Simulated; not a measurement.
A run of the program is set up as follows.

The input input.yaml:

```yaml
crystal:
  lattice:
    - [0.0, 2.11656, 2.11656]
    - [2.11656, 0.0, 2.11656]
    - [2.11656, 2.11656, 0.0]
  atoms:
    - { symbol: Cu, position: [0.02949772, 0.02810087, 0.90802599] }
    - { symbol: O, position: [0.47050228, 0.47189913, 0.59197401] }
hamiltonian:
  xc: r2scan
  pseudopotentials: { kind: paw }
kpoints:
  mp_grid: { grid: [11, 11, 11] }
scf:
  occupations: { method: fermi_dirac, width: 0.05 }
output:
  forces: true
  stress: true
  eigenvalues: true
relax:
  f_tol: 0.01
  max_steps: 40
  cell: { stress_tol: 0.05 }
```

Potentials or basis: built-in PAW.

The run is started by

```console
$ dft run input.yaml --threads 2 --pin off --max-ram 5632MiB --backend cpu --events-out ev --progress --plain --runs-dir out
```

Q: Predict the relaxed cell.

A: a = 2.961 Å, b = 2.961 Å, c = 2.961 Å, α = 60.00°, β = 60.00°, γ = 60.00°.

Q: What does it give for the band gap on the k mesh?

A: None (metal or under the smearing width).

Final structure:
```xyz
2
Lattice="0.0000 2.0936 2.0939 2.0936 0.0000 2.0939 2.0935 2.0935 0.0001" Properties=species:S:1:pos:R:3 pbc="T T T"
Cu    2.0935    2.0935    0.0001
O     2.0935    2.0936    2.0940
```

Caveat: an odd number of electrons without spin polarisation forces a metal; a magnetic or distorted state may lie lower; the run has no spin polarisation; semilocal functionals often make such compounds metallic where correlation or magnetic order opens a gap, which also shifts bond lengths. With open d or f shells a metallic result of r2SCAN can be an artefact of self-interaction; +U or a hybrid may open a gap.

Timing: the r2SCAN cell relaxation behind this (2 atoms in its input) took 4.3 min on 2 threads of Arm Neoverse V1, with a peak memory of 0.67 GiB. The host was shared, and the program was a development build.
